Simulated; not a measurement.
# NiH: from the listed structure to its properties, part 2 of 2

Aim: for NiH, relax cell and atoms and fit an equation of state.

DFT PBEsol, scalar-relativistic, plane waves, PAW. The steps go on from the part before.

## Step 5: Volume × 1.03

input.yaml

```yaml
crystal:
  lattice:
    - [0.0, 1.8531243718, 1.8531243718]
    - [1.8531243718, 0.0, 1.8531243718]
    - [1.8531243718, 1.8531243718, 0.0]
  atoms:
    - { symbol: Ni, position: [0.0, 0.0, 0.0] }
    - { symbol: H, position: [0.5, 0.5, 0.5] }
basis:
  ecutwfc: 420
kpoints:
  mp_grid: { grid: [20, 20, 20] }
hamiltonian:
  xc: pbesol
scf:
  occupations: { method: gaussian, width: 0.1 }
output:
  forces: true
  stress: true
  eigenvalues: true
```

The run is started by

```
dft run input.yaml --threads 1 --pin off --max-ram 2560MiB --backend cpu --events-out ev --progress --plain --runs-dir out
```

The program printed, shortened:

```text
Warning: RAYON_NUM_THREADS=1 ignored (pool sized by the plan → 1); use --threads N
[...]
Pseudopotentials: kind: paw
Pseudopotential: Ni, paw, valence charge 18, recommended cutoff 420 eV (normal), Ni.paw
Pseudopotential: H, paw, valence charge 1, recommended cutoff 420 eV (normal), H.paw
Functional definition: PBEsol
[...]
Crystal: 2 atoms, lattice volume = 12.728 Å³
Basis set: ecut = 420 eV, 259 PW (Γ), exchange–correlation on 36×36×36 points (8 copies of the dense FFT grid, shifted against one another)
Bands: 14, of which v1, the nominal top of the filled ones, is band 10 counted from 1 (9 counted from 0)
Symmetry: 48 space group operations
Space group: Fm-3m (ITA 225), of the structure as read, at distance tolerance 2.3e-5 Å
k-points: 256 of 8000
[...]
SCF iter   1: F=—  HF=-5820.854649 eV  |F-HF|=—  |Δ(HF+E_count)|=         —  Δρ=1.72e-2  dr2=1.70e-2  ethr=1.77e-3  ⟨swp⟩=5.0  Hψ=17586  notcnv=0
[...]
SCF iter   6: F=-5820.850329 eV  HF=-5820.850329 eV  |F-HF|=1.09e-11  |Δ(HF+E_count)|=   2.15e-9  Δρ=5.86e-7  dr2=1.29e-11  ethr=4.55e-11  ⟨swp⟩=3.2  Hψ=13517  notcnv=0
[...]
SCF converged after 6 iterations
Free energy (F): -5820.850329 eV
[...]
E sigma→0 (E₀):  -5820.848727 eV
Entropy (-TS):   -0.003205 eV (-1.603 meV/atom)
Fermi energy:    16.767214 eV
[...]
--- Forces (eV/Å), atoms counted from 1 ---
  atom   1  Ni    -0.00000000    -0.00000000     0.00000000
  atom   2  H      0.00000000    -0.00000000     0.00000000
[...]
--- Stress (GPa, compression-positive) ---
       -6.196761      -0.000000      -0.000000
       -0.000000      -6.196761       0.000000
       -0.000000      -0.000000      -6.196761
  P = ⅓ Tr σ = -6.1968 GPa (-61.968 kbar)
--- Band table (eV; the first three rows and the last of 256) ---
  k-point 0: bands = ["-85.9806", "-46.4755", "-46.4755", "-46.4755", "4.4002", "14.7389", "14.7389", "14.7389", "15.5715", "15.5715", "31.5222", "37.6907", "37.7403", "37.7403"]
[...]
```

It took 3.9 s on 1 thread of Intel Xeon Platinum 8259CL at 2.50GHz (Skylake/Cascade Lake), shared host; peak memory 0.39 GiB.

## Step 6: Point at V/V0 = 0.94

Changes to input.yaml since step 5:

```diff
@@ -2,5 +2,5 @@
   lattice:
-    - [0.0, 1.8531243718, 1.8531243718]
-    - [1.8531243718, 0.0, 1.8531243718]
-    - [1.8531243718, 1.8531243718, 0.0]
+    - [0.0, 1.7974967375, 1.7974967375]
+    - [1.7974967375, 0.0, 1.7974967375]
+    - [1.7974967375, 1.7974967375, 0.0]
   atoms:
@@ -20 +20,5 @@
   eigenvalues: true
+  write_density: true
+  write_potential: true
+  elf: true
+  volumetric_format: npy
```

The run is started by

```
dft run input.yaml --threads 1 --pin off --max-ram 2560MiB --backend cpu --events-out ev --progress --plain --runs-dir out
```

The program printed, shortened:

```text
[...]
SCF converged after 6 iterations
Free energy (F): -5820.822819 eV
[...]
E sigma→0 (E₀):  -5820.821511 eV
Entropy (-TS):   -0.002615 eV (-1.307 meV/atom)
Fermi energy:    18.840114 eV
[...]
--- Forces (eV/Å), atoms counted from 1 ---
  atom   1  Ni    -0.00000000     0.00000000    -0.00000000
  atom   2  H      0.00000000    -0.00000000    -0.00000000
[...]
--- Stress (GPa, compression-positive) ---
       15.950856      -0.000000      -0.000000
       -0.000000      15.950856       0.000000
        0.000000       0.000000      15.950856
  P = ⅓ Tr σ = 15.9509 GPa (159.509 kbar)
--- Band table (eV; the first three rows and the last of 256) ---
  k-point 0: bands = ["-84.1083", "-44.5785", "-44.5785", "-44.5785", "5.5704", "16.5137", "16.5137", "16.5137", "17.4808", "17.4808", "34.6656", "40.3651", "40.8680", "40.8680"]
[...]
```

It took 5.8 s on 1 thread of Intel Xeon Platinum 8259CL at 2.50GHz (Skylake/Cascade Lake), shared host; peak memory 0.39 GiB.

Axes a, b and c in the maps are those of this run's conventional cell (a, b, c = 3.595, 3.595, 3.595 Å).

Density in a lattice plane of the grid's cell (edges 3.59 and 3.59 Å, at 0.000 of the third edge), which holds Ni and H.

Ten even steps from '0' (0.33 e/Å³) to '9' (60.75 e/Å³):
```
753100000000000000000135
321000000000000000000012
100000000000000000000000
000000000000000000000000
000000000000000000000000
000000000000000000000000
000000000000100000000000
000000000012321000000000
000000000135753100000000
000000000247974200000000
000000000135753100000000
000000000012321000000000
000000000000100000000000
000000000000000000000000
000000000000000000000000
000000000000000000000000
100000000000000000000000
321000000000000000000012
753100000000000000000135
974200000000000000000247
```
Columns run along the first of these edges and rows up along the second, over one cell in 24 and 20 even steps from the bottom left corner. Atoms in the plane (fractional): Ni at (0.00, 0.00), Ni at (0.50, 0.50), H at (0.00, 0.50), H at (0.50, 0.00).

ELF in the same plane.

Ten even steps from '0' (0.18) to '9' (0.96):
```
553210002689998620001235
332100002467876420000123
111000001234443210000011
000000000111111100000000
000000000000000000000000
111100000000000000000111
443210000011111000001234
876420000123332100002467
998620001235553210002689
998630001246764210003689
998620001235553210002689
876420000123332100002467
443210000011111000001234
111100000000000000000111
000000000000000000000000
000000000111111100000000
111000001234443210000011
332100002467876420000123
553210002689998620001235
764210003689998630001246
```
Columns run along the first of these edges and rows up along the second, over one cell in 24 and 20 even steps from the bottom left corner. Atoms in the plane (fractional): Ni at (0.00, 0.00), Ni at (0.50, 0.50), H at (0.00, 0.50), H at (0.50, 0.00).

Both are smooth fields of the valence electrons: close to the nuclei they are not physical.

The highest ELF values outside the cores: 0.96 at H.

## Step 7: Point at V/V0 = 1.06

input.yaml

```yaml
crystal:
  lattice:
    - [0.0, 1.8709439686, 1.8709439686]
    - [1.8709439686, 0.0, 1.8709439686]
    - [1.8709439686, 1.8709439686, 0.0]
  atoms:
    - { symbol: Ni, position: [0.0, 0.0, 0.0] }
    - { symbol: H, position: [0.5, 0.5, 0.5] }
basis:
  ecutwfc: 420
kpoints:
  mp_grid: { grid: [20, 20, 20] }
hamiltonian:
  xc: pbesol
scf:
  occupations: { method: gaussian, width: 0.1 }
output:
  forces: true
  stress: true
  eigenvalues: true
```

The run is started by

```
dft run input.yaml --threads 1 --pin off --max-ram 2560MiB --backend cpu --events-out ev --progress --plain --runs-dir out
```

The program printed, shortened:

```text
[...]
SCF converged after 6 iterations
Free energy (F): -5820.829736 eV
[...]
E sigma→0 (E₀):  -5820.828030 eV
Entropy (-TS):   -0.003413 eV (-1.707 meV/atom)
Fermi energy:    16.154179 eV
[...]
--- Forces (eV/Å), atoms counted from 1 ---
  atom   1  Ni    -0.00000000     0.00000000    -0.00000000
  atom   2  H      0.00000000    -0.00000000    -0.00000000
[...]
--- Stress (GPa, compression-positive) ---
      -11.452548       0.000000       0.000000
       -0.000000     -11.452548       0.000000
        0.000000      -0.000000     -11.452548
  P = ⅓ Tr σ = -11.4525 GPa (-114.525 kbar)
--- Band table (eV; the first three rows and the last of 256) ---
  k-point 0: bands = ["-86.5359", "-47.0371", "-47.0371", "-47.0371", "4.0593", "14.2114", "14.2114", "14.2114", "15.0054", "15.0054", "30.5800", "36.7991", "36.7991", "36.7991"]
[...]
```

Run time: 3.9 s. Hardware: 1 thread of Intel Xeon Platinum 8259CL at 2.50GHz (Skylake/Cascade Lake), shared host; peak memory 0.38 GiB.

## Step 8: Volume × 0.91

Changes to input.yaml since step 7:

```diff
@@ -2,5 +2,5 @@
   lattice:
-    - [0.0, 1.8709439686, 1.8709439686]
-    - [1.8709439686, 0.0, 1.8709439686]
-    - [1.8709439686, 1.8709439686, 0.0]
+    - [0.0, 1.7781673175, 1.7781673175]
+    - [1.7781673175, 0.0, 1.7781673175]
+    - [1.7781673175, 1.7781673175, 0.0]
   atoms:
```

The run is started by

```
dft run input.yaml --threads 1 --pin off --max-ram 2560MiB --backend cpu --events-out ev --progress --plain --runs-dir out
```

The program printed, shortened:

```text
Warning: RAYON_NUM_THREADS=1 ignored (pool sized by the plan → 1); use --threads N
[...]
[... 4 set-up lines as earlier in the session ...]
[...]
Crystal: 2 atoms, lattice volume = 11.245 Å³
Basis set: ecut = 420 eV, 229 PW (Γ), exchange–correlation on 36×36×36 points (8 copies of the dense FFT grid, shifted against one another)
Bands: 14, of which v1, the nominal top of the filled ones, is band 10 counted from 1 (9 counted from 0)
[... 1 set-up line as earlier in the session ...]
Space group: Fm-3m (ITA 225), of the structure as read, at distance tolerance 2.2e-5 Å
k-points: 256 of 8000
[...]
SCF iter   1: F=—  HF=-5820.780146 eV  |F-HF|=—  |Δ(HF+E_count)|=         —  Δρ=2.11e-2  dr2=2.29e-2  ethr=1.77e-3  ⟨swp⟩=5.0  Hψ=18195  notcnv=0
[...]
SCF iter   6: F=-5820.774457 eV  HF=-5820.774457 eV  |F-HF|=1.36e-11  |Δ(HF+E_count)|=  1.78e-10  Δρ=1.47e-6  dr2=8.66e-11  ethr=5.54e-12  ⟨swp⟩=2.6  Hψ=11872  notcnv=0
[...]
SCF converged after 6 iterations
Free energy (F): -5820.774457 eV
[...]
E sigma→0 (E₀):  -5820.773238 eV
Entropy (-TS):   -0.002437 eV (-1.219 meV/atom)
Fermi energy:    19.621460 eV
[...]
--- Forces (eV/Å), atoms counted from 1 ---
  atom   1  Ni    -0.00000000     0.00000000     0.00000000
  atom   2  H      0.00000000     0.00000000    -0.00000000
[...]
--- Stress (GPa, compression-positive) ---
       26.142486       0.000000       0.000000
        0.000000      26.142486       0.000000
       -0.000000      -0.000000      26.142486
  P = ⅓ Tr σ = 26.1425 GPa (261.425 kbar)
--- Band table (eV; the first three rows and the last of 256) ---
  k-point 0: bands = ["-83.4050", "-43.8642", "-43.8642", "-43.8642", "6.0187", "17.1793", "17.1793", "17.1793", "18.1987", "18.1987", "35.8392", "41.3566", "42.0386", "42.0386"]
[...]
```

Run time: 4 s. Hardware: 1 thread of Intel Xeon Platinum 8259CL at 2.50GHz (Skylake/Cascade Lake), shared host; peak memory 0.37 GiB.

## Step 9: Point at V/V0 = 1.10

Changes to input.yaml since step 8:

```diff
@@ -2,5 +2,5 @@
   lattice:
-    - [0.0, 1.7781673175, 1.7781673175]
-    - [1.7781673175, 0.0, 1.7781673175]
-    - [1.7781673175, 1.7781673175, 0.0]
+    - [0.0, 1.8941878852, 1.8941878852]
+    - [1.8941878852, 0.0, 1.8941878852]
+    - [1.8941878852, 1.8941878852, 0.0]
   atoms:
@@ -20 +20,5 @@
   eigenvalues: true
+  write_density: true
+  write_potential: true
+  elf: true
+  volumetric_format: npy
```

The run is started by

```
dft run input.yaml --threads 1 --pin off --max-ram 2560MiB --backend cpu --events-out ev --progress --plain --runs-dir out
```

The program printed, shortened:

```text
[...]
SCF converged after 6 iterations
Free energy (F): -5820.785156 eV
[...]
E sigma→0 (E₀):  -5820.783308 eV
Entropy (-TS):   -0.003696 eV (-1.848 meV/atom)
Fermi energy:    15.388695 eV
[...]
--- Forces (eV/Å), atoms counted from 1 ---
  atom   1  Ni    -0.00000000     0.00000000    -0.00000000
  atom   2  H      0.00000000     0.00000000     0.00000000
[...]
--- Stress (GPa, compression-positive) ---
      -17.228488      -0.000000       0.000000
       -0.000000     -17.228488      -0.000000
       -0.000000       0.000000     -17.228488
  P = ⅓ Tr σ = -17.2285 GPa (-172.285 kbar)
--- Band table (eV; the first three rows and the last of 256) ---
  k-point 0: bands = ["-87.2304", "-47.7388", "-47.7388", "-47.7388", "3.6369", "13.5510", "13.5510", "13.5510", "14.2976", "14.2976", "29.3913", "35.6020", "35.6020", "35.6020"]
[...]
```

Run time: 7.2 s. Hardware: 1 thread of Intel Xeon Platinum 8259CL at 2.50GHz (Skylake/Cascade Lake), shared host; peak memory 0.39 GiB.

The maps below are laid out on this run's own conventional cell (a, b, c = 3.788, 3.788, 3.788 Å).

Density in a lattice plane of the grid's cell (edges 3.79 and 3.79 Å, at 0.000 of the third edge), which holds Ni and H.

Ten even steps from ' ' (0.25 e/Å³) to '@' (60.75 e/Å³):
```
##++--..                                  ..--++
::::..                                      ..::
                                                
                                                
                                                
                                                
                                                
                    ..::::::..                  
                  ..--++##++--..                
                  ..==##@@##==..                
                  ..--++##++--..                
                    ..::::::..                  
                                                
                                                
                                                
                                                
                                                
::::..                                      ..::
##++--..                                  ..--++
@@##==..                                  ..==##
```
Columns run along the first of these edges and rows up along the second, over one cell in 24 and 20 even steps from the bottom left corner. Atoms in the plane (fractional): Ni at (0.00, 0.00), Ni at (0.50, 0.50), H at (0.00, 0.50), H at (0.50, 0.00).

ELF in the same plane.

Ten even steps from ' ' (0.16) to '@' (0.98):
```
++++--::..      --**%%@@@@@@%%**--      ..::--++
----::..        ::++##%%%%%%##++::        ..::--
......          ..----==++==----..          ....
                ..................              
                                                
..........                              ........
++==----..          ..........          ..----==
%%%%##++::        ..::------::..        ::++##%%
@@@@%%**--      ..::--++++++--::..      --**%%@@
@@@@@@**--      ..::==******==::..      --**@@@@
@@@@%%**--      ..::--++++++--::..      --**%%@@
%%%%##++::        ..::------::..        ::++##%%
++==----..          ..........          ..----==
..........                              ........
                                                
                ..................              
......          ..----==++==----..          ....
----::..        ::++##%%%%%%##++::        ..::--
++++--::..      --**%%@@@@@@%%**--      ..::--++
****==::..      --**@@@@@@@@@@**--      ..::==**
```
Columns run along the first of these edges and rows up along the second, over one cell in 24 and 20 even steps from the bottom left corner. Atoms in the plane (fractional): Ni at (0.00, 0.00), Ni at (0.50, 0.50), H at (0.00, 0.50), H at (0.50, 0.00).

Both are smooth fields of the valence electrons: close to the nuclei they are not physical.

Maxima of ELF outside the ion cores: 0.98 at H.

## Step 10: Volume × 0.88

input.yaml

```yaml
crystal:
  lattice:
    - [0.0, 1.7584082674, 1.7584082674]
    - [1.7584082674, 0.0, 1.7584082674]
    - [1.7584082674, 1.7584082674, 0.0]
  atoms:
    - { symbol: Ni, position: [0.0, 0.0, 0.0] }
    - { symbol: H, position: [0.5, 0.5, 0.5] }
basis:
  ecutwfc: 420
kpoints:
  mp_grid: { grid: [20, 20, 20] }
hamiltonian:
  xc: pbesol
scf:
  occupations: { method: gaussian, width: 0.1 }
output:
  forces: true
  stress: true
  eigenvalues: true
```

The run is started by

```
dft run input.yaml --threads 1 --pin off --max-ram 2560MiB --backend cpu --events-out ev --progress --plain --runs-dir out
```

The program printed, shortened:

```text
Warning: RAYON_NUM_THREADS=1 ignored (pool sized by the plan → 1); use --threads N
[...]
[... 4 set-up lines as earlier in the session ...]
[...]
Crystal: 2 atoms, lattice volume = 10.874 Å³
Basis set: ecut = 420 eV, 181 PW (Γ), exchange–correlation on 36×36×36 points (8 copies of the dense FFT grid, shifted against one another)
Bands: 14, of which v1, the nominal top of the filled ones, is band 10 counted from 1 (9 counted from 0)
[... 2 set-up lines as earlier in the session ...]
k-points: 256 of 8000
[...]
SCF iter   1: F=—  HF=-5820.706617 eV  |F-HF|=—  |Δ(HF+E_count)|=         —  Δρ=2.23e-2  dr2=2.47e-2  ethr=1.77e-3  ⟨swp⟩=5.0  Hψ=18243  notcnv=0
[...]
SCF iter   6: F=-5820.700437 eV  HF=-5820.700437 eV  |F-HF|=2.73e-12  |Δ(HF+E_count)|=  1.06e-10  Δρ=1.05e-6  dr2=3.72e-11  ethr=5.02e-12  ⟨swp⟩=3.0  Hψ=10967  notcnv=0
[...]
SCF converged after 6 iterations
Free energy (F): -5820.700437 eV
[...]
E sigma→0 (E₀):  -5820.699301 eV
Entropy (-TS):   -0.002272 eV (-1.136 meV/atom)
Fermi energy:    20.455268 eV
[...]
--- Forces (eV/Å), atoms counted from 1 ---
  atom   1  Ni    -0.00000000     0.00000000     0.00000000
  atom   2  H      0.00000000    -0.00000000     0.00000000
[...]
--- Stress (GPa, compression-positive) ---
       38.189834       0.000000       0.000000
        0.000000      38.189834       0.000000
       -0.000000      -0.000000      38.189834
  P = ⅓ Tr σ = 38.1898 GPa (381.898 kbar)
--- Band table (eV; the first three rows and the last of 256) ---
  k-point 0: bands = ["-82.6560", "-43.1021", "-43.1021", "-43.1021", "6.5016", "17.8878", "17.8878", "17.8878", "18.9639", "18.9639", "37.0828", "42.4045", "43.2662", "43.2662"]
[...]
```

Run time: 4.1 s. Hardware: 1 thread of Intel Xeon Platinum 8259CL at 2.50GHz (Skylake/Cascade Lake), shared host; peak memory 0.37 GiB.

## Step 11: Fit of the equation of state

| volume (Å³/atom) | energy above the lowest point (meV/atom) | pressure (GPa) | gap on the mesh (eV) |
| --- | --- | --- | --- |
| 5.437 | 78.4 | 38.19 | 0.00 |
| 5.622 | 41.5 | 26.14 | 0.00 |
| 5.808 | 17.3 | 15.95 | 0.00 |
| 5.993 | 4.1 | 7.32 | 0.00 |
| 6.178 | 0.0 | 0.01 | 0.00 |
| 6.364 | 3.7 | -6.20 | 0.00 |
| 6.549 | 14.1 | -11.45 | 0.00 |
| 6.796 | 36.4 | -17.23 | 0.00 |

## Step 12: Summary of results

What follows sums up all 2 parts. Changes of volume or cell count from the first structure of part 1.

| quantity | value |
| --- | --- |
| relaxed cell (conventional) | a = 3.670 Å, b = 3.670 Å, c = 3.670 Å, α = 90.00°, β = 90.00°, γ = 90.00° |
| space group (0.01 Å) | Fm-3m (No. 225) |
| volume | 6.18 Å³/atom |
| formation energy (elements from runs with the same settings, not shown) | -0.14 eV/atom |
| equilibrium volume of the fit | 6.18 Å³/atom |
| bulk modulus | 224 GPa |
| its pressure derivative | 4.5 |

What this shows: Relaxation lowered the volume by 0.6 %. The fit puts the minimum at 6.18 Å³/atom with B = 224 GPa and B' = 4.5. Spin polarisation is off in the runs that give these values; a magnetic solution could lie lower.
